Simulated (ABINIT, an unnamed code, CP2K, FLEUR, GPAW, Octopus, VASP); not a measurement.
# ZnS: programs and potentials compared

```xyz
4
Lattice="3.8110 0.0000 0.0000 -1.9055 3.3004 0.0000 0.0000 0.0000 6.2340" Properties=species:S:1:pos:R:3 pbc="T T T"
Zn    1.9055    1.1001    3.1170
Zn    0.0000    2.2003    0.0000
S     1.9055    1.1001    5.5171
S     0.0000    2.2003    2.4001
```

Alike in all runs: task single point; functional PBE; k mesh 8 × 8 × 5; occupations fermi-dirac, width 0.05 eV; no spin polarisation; no spin-orbit coupling. Pressure is positive in compression and, in plane waves, holds the error of the finite cutoff, which the unnamed code's Pulay term estimates and takes out.

| program and potentials | plane-wave cutoff (eV) | notes | pressure (GPa) | largest force (eV/Å) |
| --- | --- | --- | --- | --- |
| GPAW, GPAW PAW data sets (gpaw-data 1.2.1) | 600 | 9 valence electrons an atom on average | 2.36 | 0.328 |
| Octopus, pseudodojo_pbe (PseudoDojo 0.5, PBE) | - | 13 valence electrons an atom on average | - | 0.319 |
| CP2K, POTENTIAL_UZH Zn GTH-PBE-q12, S GTH-PBE-q6; TZVP-MOLOPT-PBE-GTH basis | - | atomic basis; 9 valence electrons an atom on average | 2.78 | - |
| unnamed code, all-electron LAPW, scalar-relativistic | - | - | 2.34 | 0.319 |
| VASP, PBE PAW files S, Zn, 520 eV | 520 | 9 valence electrons an atom on average | 2.50 | 0.323 |
| unnamed code, unnamed-code PAW (earlier soft set) | 420 | 9 valence electrons an atom on average; Pulay term of +0.08 GPa included | 2.33 | 0.320 |
| ABINIT, JTH PAW PBE v2.0 | 599 | 9 valence electrons an atom on average | 2.09 | 0.315 |
| FLEUR, all-electron, FLAPW | - | - | - | 0.320 |

Force on atom 3 (S), eV/Å:

| program and potentials | x | y | z |
| --- | --- | --- | --- |
| GPAW, GPAW PAW data sets (gpaw-data 1.2.1) | 0.000 | 0.000 | -0.328 |
| Octopus, pseudodojo_pbe (PseudoDojo 0.5, PBE) | 0.000 | 0.000 | -0.319 |
| unnamed code, all-electron LAPW, scalar-relativistic | 0.000 | 0.000 | -0.319 |
| VASP, PBE PAW files S, Zn, 520 eV | 0.000 | 0.000 | -0.323 |
| unnamed code, unnamed-code PAW (earlier soft set) | 0.000 | 0.000 | -0.320 |
| ABINIT, JTH PAW PBE v2.0 | 0.000 | 0.000 | -0.315 |
| FLEUR, all-electron, FLAPW | 0.000 | 0.000 | -0.320 |

The pressure spans 2.09 (ABINIT, JTH PAW PBE v2.0) to 2.78 GPa (CP2K, POTENTIAL_UZH Zn GTH-PBE-q12, S GTH-PBE-q6; TZVP-MOLOPT-PBE-GTH basis), with all-electron results at 2.34. Rows in atomic bases carry the error of their basis and grid, which can be large.

The functional is the same throughout but for its coding, so the spread measures potentials, basis and numerics; runs on potential files found faulty are left out.

All the codes that report forces describe the same distortion: sulfur is pulled along the polar axis towards the zinc directly beneath it. That axial Zn-S bond is longer than the three basal ones in this cell, so the force acts to even out the tetrahedron, as expected for sp³-like bonding in wurtzite. The in-plane components vanish by the threefold symmetry. The positive pressures mean that the cell would expand at this functional's equilibrium, in line with the usual tendency of PBE to underbind semiconductors.

The two all-electron forces, 0.319 and 0.320 eV/Å, are matched both by Octopus with 13 valence electrons an atom and by the unnamed-code PAW set with 9. Freezing the zinc 3s and 3p shells therefore need not spoil the force, provided that 3d stays in the valence. Accuracy in one quantity doesn't guarantee it in the other: GPAW lies close to the all-electron pressure yet gives the largest force, probably because stress and internal displacement probe different errors in the potentials.

Wall time of the runs with 4 atoms in the input: PBE single point in the unnamed code (2 runs), 3.7 to 26 s each on 1 to 2 threads. The times give a sense of scale. The hosts were shared, and the unnamed code was a development build.
